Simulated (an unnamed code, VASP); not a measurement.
Rh in VASP and in the unnamed code

File INCAR:

```
SYSTEM = Rh
  PREC = Accurate
  ENCUT = 600
  EDIFF = 1E-7
  ISMEAR = 0
  SIGMA = 0.1
  LREAL = .False.
  LASPH = .True.
  NELM = 100
  ALGO = Normal
  ISIF = 3
  LWAVE = .False.
  LCHARG = .False.
  GGA = PE
  IVDW = 12
  IBRION = 2
  NSW = 70
  EDIFFG = -0.005
```

File KPOINTS:

```
Automatic mesh
0
Gamma
  18 18 18
  0 0 0
```

Contents of POSCAR:

```
Rh
1.0
    0.0000000000      1.9149890306      1.9149890306
    1.9149890306      0.0000000000      1.9149890306
    1.9149890306      1.9149890306      0.0000000000
Rh
1
Direct
    0.0000000000      0.0000000000      0.0000000000
```

Input for the unnamed code:

```yaml
crystal:
  lattice:
    - [0.0, 1.9149890306, 1.9149890306]
    - [1.9149890306, 0.0, 1.9149890306]
    - [1.9149890306, 1.9149890306, 0.0]
  atoms:
    - { symbol: Rh, position: [0.0, 0.0, 0.0] }
basis:
  ecutwfc: 420
kpoints:
  mp_grid: { grid: [18, 18, 18] }
hamiltonian:
  xc: pbe
  dispersion: d3bj
scf:
  occupations: { method: gaussian, width: 0.1 }
output:
  forces: true
  stress: true
  eigenvalues: true
relax:
  adjacent_minimum: "off"
  f_tol: 0.005
  max_steps: 50
  cell: { stress_tol: 0.05 }
```

Alike in both runs: task relaxation of cell and atoms; functional PBE; dispersion D3(BJ); k mesh 18 × 18 × 18; occupations gaussian, width 0.1 eV; no spin polarisation.

|  | VASP | unnamed code |
| --- | --- | --- |
| version | VASP 6.6.1 | unnamed code |
| potentials or method | VASP PAW PBE potentials, release 64 (Rh_pv) | scalar-relativistic, plane waves, PAW |
| plane-wave cutoff (eV) | 600 | 420 |
| valence electrons in the cell | 15 | 17 |

```tsv
	VASP	unnamed code	unnamed code less VASP
gap on the k mesh at the Fermi level, each at its own relaxed structure (eV)	none	none	-
relaxed volume (Å³/atom)	13.64	13.65	+0.005
relaxed cell length with the largest relative difference (Å)	2.682	2.682	+0.0004
energy change over the relaxation (meV/atom)	-10	-10	+0.2
```

A gap of «none» marks a metal or a gap that the smearing closes. The two sets of potentials don't hold the same shells in valence.

Caveats: pairwise dispersion overbinds metals, which lowers pressure and volume.

Run times:

- unnamed code: 10 s of wall time on 1 thread of an Intel Xeon Platinum 8488C (Sapphire Rapids), started by `dft run input.yaml --threads 1 --pin off --max-ram 2560MiB --backend cpu --events-out ev --progress --plain --runs-dir out`.

Each time is that of a single run on a shared host, so it is rough. The unnamed code's time covers its whole relaxation, of 5 steps. The unnamed code was a development build. These times show the scale of the cost.
